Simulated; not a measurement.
Input and command of a calculation (plane waves; scalar-relativistic PAW potentials unless the input names others):

```yaml
crystal:
  lattice:
    - [3.9781249045, 0.0, 0.0]
    - [-1.9890624523, 3.4451572267, 0.0]
    - [0.0, 0.0, 6.2339797631]
  atoms:
    - { symbol: Xx, position: [0.6666666667, 0.3333333333, 0.4999503393] }
    - { symbol: Ga, position: [0.3333333333, 0.6666666667, 0.9999503393] }
    - { symbol: P, position: [0.6666666667, 0.3333333333, 0.8740496607] }
    - { symbol: P, position: [0.3333333333, 0.6666666667, 0.3740496607] }
basis:
  ecutwfc: 420
kpoints:
  mp_grid: { grid: [12, 12, 4] }
hamiltonian:
  xc: pbe
scf:
  occupations: { method: gaussian, width: 0.05 }
  max_iter: 80
output:
  forces: true
  eigenvalues: true
  stress: true
```

```bash
dft run input.yaml --threads 2 --pin off --max-ram 5120MiB --backend cpu --events-out ev --progress --plain --runs-dir out
```

Question: What will the program do with this input?

Answer: The program refuses it, because of an unknown element (crystal.atoms[0].symbol: "Ga" → "Xx"). With the sound run's settings it is accepted.

Abridged log:
```
Error: YAML parse error: error: line 7 column 17: `Xx` is not an element symbol (H … Og, case-exact)
 --> <input>:7:17
  |
5 |     - [0.0, 0.0, 6.2339797631]
6 |   atoms:
7 |     - { symbol: Xx, position: [0.6666666667, 0.3333333333, 0.4999503393] }
  |                 ^ `Xx` is not an element symbol (H … Og, case-exact)
8 |     - { symbol: Ga, position: [0.3333333333, 0.6666666667, 0.9999503393] }
9 |     - { symbol: P, position: [0.6666666667, 0.3333333333, 0.8740496607] }
  |
```